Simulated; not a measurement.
**HgPt: strain and displacement**

```yaml
crystal:
  lattice:
    - [2.97100, 0.00000, 0.00000]
    - [0.00000, 2.97100, 0.00000]
    - [0.00000, 0.00000, 3.82500]
  atoms:
    - { symbol: Hg, position: [0.00000, 0.00000, 0.00000] }
    - { symbol: Pt, position: [0.50000, 0.50000, 0.50000] }
```

Atom numbers follow the list: Hg1, Pt2.

The cell comes from COD entry 1523215, which wasn't checked; take it as a given geometry.

Spin–orbit coupling is left out, though it moves levels of the heavy atoms by tenths of an eV or more.

These are results of DFT, PBE, all-electron PAW with datasets made for the crystal, scalar-relativistic, not measurements.

Settings: a Γ-centred 12×12×10 k mesh, Fermi–Dirac smearing of 0.03 eV, cutoff 280 eV (chosen by the program for this cell), no spin polarisation.

The unchanged cell is at 11.91 GPa, so energy changes include a term −P ΔV where the volume moves.

In a metal, stresses and small energies carry noise from the k mesh.

x, y and z are the Cartesian axes of the cell as listed; fractional coordinates follow a strain, and an engineering shear is twice the off-diagonal strain component.

**Question.** With this change (equal xy, yz and zx engineering shear strains of -2 %), what becomes of the energy and stress?

**Answer.** Energy change +5 meV/atom; stress change (xx, yy, zz, yz, xz, xy) 0.16, 0.16, 0.48, 1.53, 1.53, 1.03 GPa, compression positive.

**Question.** With this change (equal xy, yz and zx engineering shear strains of +4 %), what becomes of the energy and stress?

**Answer.** Energy change +13 meV/atom; stress change (xx, yy, zz, yz, xz, xy) 0.71, 0.71, 1.30, -1.99, -1.99, -0.96 GPa, compression positive.

With atom 2 (Pt) moved by (0.1200, 0.0000, 0.0000) Å: energy change +17 meV/atom; stress change (xx, yy, zz, yz, xz, xy) 0.04, 0.92, 1.39, 0.00, 0.00, 0.00 GPa, compression positive; change of the force on Pt2 (-0.566, 0.000, 0.000) eV/Å.

**Question.** What force constant does this one finite step give for Pt2 along its displacement (all its periodic images move with it)?

**Answer.** k = −ΔF·u/|u|² = 4.71 eV/Å², so the force pulls the atom back.

Cost: 4 timed runs behind this (inputs of 2 atoms) took 33 to 72 s of wall time each, on one thread of Arm Neoverse V1 (where recorded). Launch command: `dft run input.yaml --threads 1 --pin off --max-ram 2048MiB --backend cpu --events-out ev --progress --plain --runs-dir out`. Some hosts were shared with other jobs. The program was a development build.
